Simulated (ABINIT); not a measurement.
# CuPd (R-3m) in ABINIT: optical spectrum with LDA

Aim: the optical spectrum of CuPd with LDA.

Program: ABINIT 10.8.3 (patched build). These are calculated values, not measurements. Logs are shortened: lines on timing, memory, paths and dates and some standing lists are left out, and cuts for length are marked. The log counts tension as positive stress, the text compression.

**1. Starting point**

It takes space group R-3m (No. 166, trigonal). The conventional cell has a = 2.709 Å, b = 2.709 Å, c = 12.657 Å, α = 90.00°, β = 90.00°, γ = 120.00°. Around Pd (site symmetry -3m) lie 6 Cu at 2.63 Å and 6 Pd at 2.71 Å. Cu (site symmetry -3m) has 6 Pd at 2.63 Å and 6 Cu at 2.71 Å as nearest neighbours.

The cell comes from a database or a generator and needn't be the stable form of this composition.

**2. Optical spectrum, LDA**

Input file run.abi:

```
# Datasets
ndtset 3

# Pseudopotentials
pp_dirpath "./"
pseudos "Pd.upf, Cu.upf"

# Structure
acell 8.5029451343 8.5029451343 8.5029451343
rprim
     0.3010461379     0.1738090687     0.9376361930
    -0.3010461379     0.1738090687     0.9376361930
     0.0000000000    -0.3476181375     0.9376361930
ntypat 2
znucl 46 29
natom 2
typat 1 2
xred
            1/2            1/2            1/2
            0.0            0.0            0.0

# Plane-wave basis
ecut 46.0

# k points
ngkpt 16 16 16
nshiftk 1
shiftk 0.0 0.0 0.0
istwfk *1

# Exchange and correlation
ixc 7

# Bands and occupations
occopt 3
tsmear 0.1 eV

# SCF cycle
nstep 80

# Output
iomode 3
prteig 0
prtebands 0

# Dataset 1: ground state
nband1 23
tolvrs1 1.0e-12
prtden1 1
prtwf1 0
kptopt1 1

# Dataset 2: empty bands at fixed density
iscf2 -3
getden2 1
nband2 34
nbdbuf2 4
tolwfr2 1.0e-12
nstep2 120
prtden2 0
kptopt2 1

# Dataset 3: wave functions and velocity matrix elements in the full zone
optdriver3 8
wfk_task3 "wfk_optics_fullbz"
getwfk3 2
nband3 30
kptopt3 1
prtevk3 1
inclvkb3 2
```

Input file optic.abi:

```
&FILES
 ddkfile_1 = 'runo_DS3_1_EVK.nc',
 ddkfile_2 = 'runo_DS3_2_EVK.nc',
 ddkfile_3 = 'runo_DS3_3_EVK.nc',
 wfkfile = 'runo_DS3_WFK.nc'
/
&PARAMETERS
 broadening = 0.003675,
 domega = 0.002,
 maxomega = 0.8,
 scissor = 0.000000,
 tolerance = 0.002
/
&COMPUTATIONS
 num_lin_comp = 2,
 lin_comp = 11,33,
 num_nonlin_comp = 0
/
```

Potentials or basis: PseudoDojo NC SR LDA v0.4.1 standard.

The run is started by

```console
> mpirun --bind-to none -np 4 abinit run.abi > log 2>&1
> optic optic.abi > optic.log 2>&1
```

run.abo:

```text
.Version 10.8.3 of ABINIT
 DATASET    1 : space group R-3 m (#166); Bravais hR (rhombohedral)
================================================================================
 Values of the parameters that define the memory need for DATASET  1.
     intxc =       0    ionmov =       0      iscf =       7    lmnmax =       6
     lnmax =       6     mgfft =      54  mpssoang =       3    mqgrid =    3001
     natom =       2  nloc_mem =       1    nspden =       1   nspinor =       1
    nsppol =       1      nsym =      12    n1xccc =    2501    ntypat =       2
    occopt =       3   xclevel =       1
       mpw =        2730          nfft =      157464          nkpt =         417
================================================================================
================================================================================
[... 13 lines left out ...]
 DATASET    3 : space group R-3 m (#166); Bravais hR (rhombohedral)
================================================================================
 Values of the parameters that define the memory need for DATASET  3.
     intxc =       0    ionmov =       0      iscf =       7    lmnmax =       6
     lnmax =       6     mgfft =      54  mpssoang =       3    mqgrid =    3001
     natom =       2  nloc_mem =       1    nspden =       1   nspinor =       1
    nsppol =       1      nsym =      12    n1xccc =    2501    ntypat =       2
    occopt =       3   xclevel =       1
       mpw =        2730          nfft =      157464          nkpt =         417
================================================================================
================================================================================

--------------------------------------------------------------------------------
------------- Echo of variables that govern the present computation ------------
--------------------------------------------------------------------------------
 -outvars: echo values of preprocessed input variables --------
            acell      8.5029451343E+00  8.5029451343E+00  8.5029451343E+00 Bohr
              amu      1.06420000E+02  6.35460000E+01
             ecut      4.60000000E+01 Hartree
           getden1          0
           getden2          1
           getden3          0
           getwfk1          0
           getwfk2          0
           getwfk3          2
             iscf1          7
             iscf2         -3
             iscf3          7
                       outvar_i_n : Printing only first  50 k-points.
              ixc           7
           jdtset        1    2    3
                       outvar_i_n : Printing only first  50 k-points.
         kptrlatt       16    0    0      0   16    0      0    0   16
          kptrlen      8.19129214E+01
            natom           2
            nband1         23
            nband2         34
            nband3         30
           nbdbuf1          0
           nbdbuf2          4
           nbdbuf3          0
           ndtset           3
            ngfft          54      54      54
             nkpt         417
            nstep1         80
            nstep2        120
            nstep3         80
             nsym          12
           ntypat           2
                       prtocc : prtvol=0, do not print more k-points.
                       prtocc : prtvol=0, do not print more k-points.
                       prtocc : prtvol=0, do not print more k-points.
           occopt           3
        optdriver1          0
        optdriver2          0
        optdriver3          8
           prtden1          1
           prtden2          0
           prtden3          1
        prtebands           0
           prteig           0
           prtevk1          0
           prtevk2          0
           prtevk3          1
            prtwf1          0
            prtwf2          1
            prtwf3          1
            rprim      3.0104613790E-01  1.7380906870E-01  9.3763619300E-01
                      -3.0104613790E-01  1.7380906870E-01  9.3763619300E-01
                       0.0000000000E+00 -3.4761813750E-01  9.3763619300E-01
          spgroup         166
           tolvrs1     1.00000000E-12
           tolvrs2     0.00000000E+00
           tolvrs3     0.00000000E+00
           tolwfr1     0.00000000E+00
           tolwfr2     1.00000000E-12
           tolwfr3     0.00000000E+00
           tsmear      3.67493222E-03 Hartree
            typat      1  2
         wfk_task1          0
[... 226 lines left out ...]
  2.12E-13  8.75E-13  3.24E-13  3.54E-13  1.61E-13  8.28E-13  3.63E-13  9.31E-13
  7.74E-14  5.29E-13  2.55E-13  2.12E-13  7.70E-13  8.88E-13  5.60E-13  1.79E-10
  8.02E-09  4.36E-11
 -3.6876E+00 -2.6912E+00 -2.1396E+00 -2.1374E+00 -2.1374E+00 -1.4328E+00
 -1.4281E+00 -1.4281E+00  9.8715E-02  2.0757E-01  2.8516E-01  2.8516E-01
  3.0276E-01  3.0276E-01  3.1035E-01  3.4097E-01  3.4097E-01  3.8132E-01
  3.8132E-01  4.1866E-01  6.3323E-01  1.0392E+00  1.1135E+00  1.1135E+00
  1.1303E+00  1.2783E+00  1.2783E+00  1.2943E+00  1.2943E+00  1.3311E+00
  1.3728E+00  1.4563E+00  1.4563E+00  1.4944E+00
 prteigrs : prtvol=0 or 1, do not print more k-points.

--- !ResultsGS
iteration_state: {dtset: 2, }
comment   : Summary of ground state results
lattice_vectors:
- [  2.5597788,   1.4778890,   7.9726691, ]
- [ -2.5597788,   1.4778890,   7.9726691, ]
- [  0.0000000,  -2.9557780,   7.9726691, ]
lattice_lengths: [   8.50295,    8.50295,    8.50295, ]
lattice_angles: [ 35.041,  35.041,  35.041, ] # degrees, (23, 13, 12)
lattice_volume:   1.8096694E+02
convergence: {deltae:  0.000E+00, res2:  0.000E+00, residm:  9.999E-13, diffor:  0.000E+00, }
etotal    :  -3.24429047E+02
entropy   :   0.00000000E+00
fermie    :   3.96658991E-01
cartesian_stress_tensor: null
pressure_GPa: null
xred      :
- [  5.0000E-01,   5.0000E-01,   5.0000E-01, Pd]
- [  0.0000E+00,   0.0000E+00,   0.0000E+00, Cu]
cartesian_forces: null
force_length_stats: {min: null, max: null, mean: null, }
...

 Integrated electronic density in atomic spheres:
 ------------------------------------------------
 Atom  Sphere_radius  Integrated_density
    1        2.00000         15.25794713
    2        2.00000         17.32886156
================================================================================

 ----iterations are completed or convergence reached----

 Mean square residual over all n,k,spin=   38.650E-14; max=  99.988E-14
 reduced coordinates (array xred) for    2 atoms
       0.500000000000      0.500000000000      0.500000000000
       0.000000000000      0.000000000000      0.000000000000

 cartesian coordinates (angstrom) at end:
    1      0.00000000000000    -0.00000000022498     6.32843219637161
    2      0.00000000000000     0.00000000000000     0.00000000000000
 length scales=  8.502945134300  8.502945134300  8.502945134300 bohr
              =  4.499564787578  4.499564787578  4.499564787578 angstroms
 Eigenvalues (hartree) for nkpt= 417  k points:
 kpt#   1, nband= 34, wtk=  0.00024, kpt=  0.0000  0.0000  0.0000 (reduced coord)
  -3.68761   -2.69117   -2.13959   -2.13736   -2.13736   -1.43282   -1.42809   -1.42809
   0.09872    0.20757    0.28516    0.28516    0.30276    0.30276    0.31035    0.34097
   0.34097    0.38132    0.38132    0.41866    0.63323    1.03918    1.11348    1.11348
   1.13025    1.27828    1.27828    1.29431    1.29431    1.33107    1.37280    1.45634
   1.45634    1.49441
      occupation numbers for kpt#   1
   2.00000    2.00000    2.00000    2.00000    2.00000    2.00000    2.00000    2.00000
   2.00000    2.00000    2.00000    2.00000    2.00000    2.00000    2.00000    2.00000
   2.00000    1.96965    1.96965    0.00501    0.00000    0.00000    0.00000    0.00000
   0.00000    0.00000    0.00000    0.00000    0.00000    0.00000    0.00000    0.00000
   0.00000    0.00000
 prteigrs : prtvol=0 or 1, do not print more k-points.

--- !EnergyTerms
iteration_state     : {dtset: 2, }
comment             : Components of total free energy in Hartree
kinetic             :  1.32362264863630E+02
hartree             :  8.40759370173287E+01
xc                  : -4.35517672272846E+01
Ewald energy        : -2.20190326051239E+02
psp_core            :  9.82103518549768E+00
local_psp           : -2.54236247741681E+02
non_local_psp       : -3.27086761476408E+01
internal            : -3.24427780101388E+02
'-kT*entropy'       : -1.26706581749620E-03
total_energy        : -3.24429047167206E+02
...

--- !EnergyTermsDC
iteration_state     : {dtset: 2, }
comment             : '"Double-counting" decomposition of free energy'
band_energy         : -2.78671665635236E+01
Ewald energy        : -2.20190326051239E+02
psp_core            :  9.82103518549768E+00
xc_dc               : -8.61913226784515E+01
internal            : -3.24427780107716E+02
'-kT*entropy'       : -1.26706581749620E-03
total_energy_dc     : -3.24429047173534E+02
...

================================================================================
== DATASET  3 ==================================================================

--- !DatasetInfo
iteration_state: {dtset: 3, }
dimensions: {natom: 2, nkpt: 417, mband: 30, nsppol: 1, nspinor: 1, nspden: 1, mpw: 2730, }
cutoff_energies: {ecut:  46.0, pawecutdg:  -1.0, }
electrons: {nelect:   3.70000000E+01, charge:   0.00000000E+00, occopt:   3.00000000E+00, tsmear:   3.67493222E-03, }
meta: {optdriver: 8, wfk_task: 7, }
...

 mkfilename : getwfk/=0, take file _WFK from output of DATASET   2.

 Exchange-correlation functional for the present dataset will be:
  LDA: Perdew-Wang 92 LSD fit to Ceperley-Alder data - ixc=7
  J.P.Perdew and Y.Wang, PRB 45, 13244 (1992)

--------------------------------------------------------------------------------

 Computation of velocity matrix elements (DDK)

 Parameters extracted from the Abinit header:
    ecut:     46.0
    nkpt:    4096
    mband:   34
    nsppol:  1
    nspinor: 1
    useylm:  0
    inclvkb: 2
    bmin: 1, bmax: 34
    Computing diagonal and off-diagonal matrix elements
    Between band index bmin: 1, bmax: 34

== END DATASET(S) ==============================================================
================================================================================

 -outvars: echo values of variables after computation  --------
            acell      8.5029451343E+00  8.5029451343E+00  8.5029451343E+00 Bohr
           etotal1    -3.2442904717E+02
           etotal2    -3.2442904717E+02
           etotal3     0.0000000000E+00
            fcart1    -0.0000000000E+00 -0.0000000000E+00 -0.0000000000E+00
                      -0.0000000000E+00 -0.0000000000E+00 -0.0000000000E+00
            fcart3     0.0000000000E+00  0.0000000000E+00  0.0000000000E+00
                       0.0000000000E+00  0.0000000000E+00  0.0000000000E+00
            rprim      3.0104613790E-01  1.7380906870E-01  9.3763619300E-01
                      -3.0104613790E-01  1.7380906870E-01  9.3763619300E-01
                       0.0000000000E+00 -3.4761813750E-01  9.3763619300E-01
           strten1     3.4180947869E-04  3.4180949235E-04  3.2619905884E-04
                       1.9414820525E-12  0.0000000000E+00  0.0000000000E+00
           strten3     0.0000000000E+00  0.0000000000E+00  0.0000000000E+00
                       0.0000000000E+00  0.0000000000E+00  0.0000000000E+00
           xangst      3.2887268513E-17 -2.2497829237E-10  6.3284321964E+00
                       0.0000000000E+00  0.0000000000E+00  0.0000000000E+00
             xred      5.0000000000E-01  5.0000000000E-01  5.0000000000E-01
                       0.0000000000E+00  0.0000000000E+00  0.0000000000E+00
 Calculation completed.
```

Run time: 20 min. Hardware: 4 MPI ranks of Intel Xeon Platinum 8259CL at 2.50GHz (Skylake/Cascade Lake), shared host; peak memory 9.5 GiB.

Results:

- Free energy: -8828.1641 eV
- Pressure: -9.9 GPa
- Band gap on the k mesh: none (metal or under the smearing width)

Stress tensor (GPa, compression positive):
```
-10.06   0.00   0.00
  0.00 -10.06   0.00
  0.00   0.00  -9.60
```

Dielectric function (mean over the directions given):
| energy (eV) | real part | imaginary part |
| --- | --- | --- |
| 0.33 | 18.20 | 59.35 |
| 1.31 | 5.68 | 25.79 |
| 2.29 | -1.40 | 14.22 |
| 3.37 | 0.04 | 8.63 |
| 4.35 | -0.12 | 5.72 |
| 5.44 | -0.25 | 5.24 |
| 6.42 | -0.17 | 3.53 |
| 7.51 | 0.54 | 2.60 |
| 8.49 | 0.94 | 2.59 |
| 9.58 | 0.58 | 2.16 |
| 10.56 | 1.02 | 1.93 |
| 11.65 | 1.19 | 2.02 |
| 12.63 | 1.16 | 2.28 |
| 13.71 | 0.98 | 2.22 |
| 14.69 | 0.52 | 2.29 |
| 15.78 | 0.23 | 1.91 |
| 16.76 | 0.47 | 1.50 |
| 17.85 | 0.67 | 1.38 |
| 18.83 | 0.78 | 1.45 |
| 19.92 | 0.86 | 1.56 |

Caveat: the intraband (Drude) term is left out; spectra need much finer meshes, so this one isn't converged; independent-particle spectra lack excitons.
